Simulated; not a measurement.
Structures of Sc3Al: which is lowest?

Plane-wave DFT with scalar-relativistic PAW potentials, cutoff 500 eV, Γ-centred meshes chosen by cell and gap, Gaussian smearing with energies taken to zero width. Every cell was relaxed (cell and atoms) in a run of its own, within the symmetry of its start. Functional: r2SCAN.

Relaxed structures (starts from databases or built by putting these elements on another compound's sites):
A. Pm-3m, 4 atoms in the computed cell, a = 4.427 Å; sites (symmetry × multiplicity) Sc 4/mm.m × 3, Al m-3m × 1; start: database
B. Pm-3n, 8 atoms in the computed cell, a = 5.596 Å; sites (symmetry × multiplicity) Sc -4m.2 × 6, Al m-3. × 2; start: built
C. Fm-3m, 4 atoms in the computed cell, a = 7.025 Å; sites (symmetry × multiplicity) Sc -43m × 8 + m-3m × 4, Al m-3m × 4; start: built

Rank them by energy. Could pressure change the order?

| structure | group | E − E(lowest) (meV/atom) | V (Å³/atom) | gap on mesh (eV) |
| --- | --- | --- | --- | --- |
| A | Pm-3m | 0.0 | 21.69 | 0.00 |
| B | Pm-3n | 33 | 21.90 | 0.00 |
| C | Fm-3m | 98 | 21.67 | 0.00 |

A is lowest, 33 meV/atom under B. The two lowest differ in volume by under 3 %, too little for a first-order estimate of what pressure does to that pair (other pairs aren't weighed here); with rigid cells even 3 % in favour of the higher one would need about 8 GPa. Other structures may lie lower than all of these, and vibrations aren't counted.

Timing: 3 timed runs behind this (r2SCAN cell relaxation; inputs of 4 to 8 atoms) needed 66 s to 2.5 min of wall time each, on one thread of AMD EPYC 7571 or Arm Neoverse V2. Launch command of the longest: `dft run input.yaml --threads 1 --pin off --max-ram 3072MiB --backend cpu --events-out ev --progress --plain --runs-dir out`. The hosts were shared, so the times are rough. The program was a development build.
